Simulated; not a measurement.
A plane-wave DFT run (scalar-relativistic PAW potentials unless the input names others): input and command.

```yaml
crystal:
  lattice:
    - [-2.5488057606, -2.5488057606, 0.0]
    - [2.5488057606, -2.5488057606, 0.0]
    - [-0.2548805761, -0.2548805761, 10.1952230425]
  atoms:
    - { symbol: Hf, position: [0.48125, 0.5, 0.1875], spin: 2.0 }
    - { symbol: Hf, position: [-0.04375, 0.0, 0.4375] }
    - { symbol: Hf, position: [0.43125, 0.5, 0.6875] }
    - { symbol: Hf, position: [-0.09375, 0.0, 0.9375] }
    - { symbol: O, position: [0.49375, 0.0, 0.0625] }
    - { symbol: O, position: [-0.03125, 0.5, 0.3125] }
    - { symbol: O, position: [0.44375, 0.0, 0.5625] }
    - { symbol: O, position: [-0.08125, 0.5, 0.8125] }
    - { symbol: O, position: [0.46875, 0.0, 0.3125] }
    - { symbol: O, position: [-0.05625, 0.5, 0.5625] }
    - { symbol: O, position: [0.41875, 0.0, 0.8125] }
    - { symbol: O, position: [-0.00625, 0.5, 0.0625] }
basis:
  ecutwfc: 420
kpoints:
  mp_grid: { grid: [6, 6, 3] }
hamiltonian:
  xc: pbe
scf:
  occupations: { method: gaussian, width: 0.05 }
  max_iter: 75
output:
  forces: true
  eigenvalues: true
  stress: true
```

```bash
dft run input.yaml --threads 2 --pin off --max-ram 5120MiB --backend cpu --events-out ev --progress --plain --runs-dir out
```

Problem. What will the program do with this input?

Solution. The program refuses it, because of a moment without spin polarisation (crystal.atoms[0].spin: not typed → 2.0). Without that key it is accepted.

Abridged log:
```
Error: inconsistent input (magnetization.spin_polarized): false but per-atom `spin:`, `per_species`, `initial_magnetization`, `magnetic_field`, or `spin_locking` is set
```